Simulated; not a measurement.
# Two-dimensional strain map in Ca$_{2}$NCl

These are results of DFT PBEsol, scalar-relativistic, plane waves, PAW, not measurements. Cutoff 420 eV, Γ-centred 9×9×9 k-points, Gaussian smearing of 0.05 eV. No spin polarisation. Energies are free energies at this smearing, counted from the undisturbed cell; pressure is positive in compression.

The starting cell (as given, not relaxed at this level; it stands at -2.1 GPa, and it needn't be the usual structure):

```
Ca N Cl
1.0
     1.82892    1.05593    6.57544
    -1.82892    1.05593    6.57544
     0.00000   -2.11185    6.57544
Ca N Cl
2 1 1
Direct
  0.77113 0.77113 0.77113
  0.22887 0.22887 0.22887
  0.50000 0.50000 0.50000
  0.00000 0.00000 0.00000
```

The cell is strained by p along both x and y and by q along z, fractional coordinates fixed. Points are written (p, q).

Energy above the undisturbed cell in meV/atom (a dash: not computed):

```csv
p \ q,-0.080,-0.040,0.000,0.040,0.080
-0.080,228.6,148.1,104.2,93.5,113.1
-0.040,83.6,–,12.0,–,51.3
0.000,33.0,3.9,0.0,19.4,60.0
0.080,129.1,–,144.7,–,226.3
```

Pressure in GPa:

```
 p \ q  -0.080  -0.040  0.000  0.040  0.080
-0.080    24.9    18.3   12.9    8.3    4.5
-0.040    12.5       –    4.0      –   -1.8
 0.000     3.8     0.6   -2.1   -4.3   -6.0
 0.080    -6.2       –   -8.9      –  -10.6
```

Gap on the k-mesh in eV:

| p \ q | -0.080 | -0.040 | 0.000 | 0.040 | 0.080 |
| --- | --- | --- | --- | --- | --- |
| -0.080 | 2.05 | 2.10 | 2.12 | 2.05 | 1.91 |
| -0.040 | 2.17 | – | 2.24 | – | 2.07 |
| 0.000 | 2.16 | 2.30 | 2.32 | 2.28 | 1.97 |
| 0.080 | 2.04 | – | 1.91 | – | 1.49 |

Timing: 16 of the runs behind this (PBEsol single point; inputs of 4 atoms) took 4.3 to 7.4 s of wall time each (median 5.4 s), on one thread (processor not recorded). The program was a development build.
